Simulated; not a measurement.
The system is TiAs.

```
CELL_PARAMETERS angstrom
3.68019 0.00000 0.00000
-1.84009 3.18714 0.00000
0.00000 0.00000 6.02367
ATOMIC_POSITIONS crystal
As 0.33333 0.66667 0.25000
As 0.66667 0.33333 0.75000
Ti 0.00000 0.00000 0.00000
Ti 0.00000 0.00000 0.50000
```

The cell is a database's computed one.

- Program: an electronic-structure code
- Task: relaxation of cell and atoms
- Functional: revPBE
- Potentials or basis: built-in PAW
- Cutoff: 420 eV (not typed: the program's choice for these potentials)
- k mesh: 8 × 8 × 5
- Occupations: fermi-dirac, width 0.05 eV
- Spin: no spin polarisation

At the start: volume 17.66 Å³/atom.

Where does the relaxation end?

It ends after 5 steps and the volume is 18.08 Å³/atom (+2.4 %); space group P6_3/mmc (No. 194, to 0.05 Å).

The path:
| step | energy change (eV) | largest force (eV/Å) | volume (Å³) |
| --- | --- | --- | --- |
| 1 | 0.0000 | 0.0000 | 70.65 |
| 2 | -0.0187 | 0.0000 | 73.09 |
| 3 | -0.0220 | 0.0000 | 72.37 |
| 4 | -0.0220 | 0.0000 | 72.32 |
| 5 | -0.0222 | 0.0000 | 72.32 |

Final structure:
```xyz
4
Lattice="3.6818 0.0000 0.0000 -1.8409 3.1885 0.0000 0.0000 0.0000 6.1602" Properties=species:S:1:pos:R:3 pbc="T T T"
As    0.0000    2.1257    1.5400
As    1.8409    1.0628    4.6201
Ti    0.0000    0.0000    0.0000
Ti    0.0000    0.0000    3.0801
```

Caveat: the plane-wave basis is chosen anew once the cell has moved, so the energies of steps on either side of that aren't comparable; the PAW data sets come from PBE, with cores solved anew for the run's functional, which leaves a small shift of forces and pressure.

Time and hardware: the revPBE cell relaxation behind this (4 atoms in its input) needed 9.9 s (wall time) on 2 threads of AMD EPYC 7R43 (Zen 3), with a peak memory of 0.47 GiB. Launch command: `dft run input.yaml --threads 2 --pin off --max-ram 5632MiB --backend cpu --events-out ev --progress --plain --runs-dir out`. The host was shared, and the program was a development build.
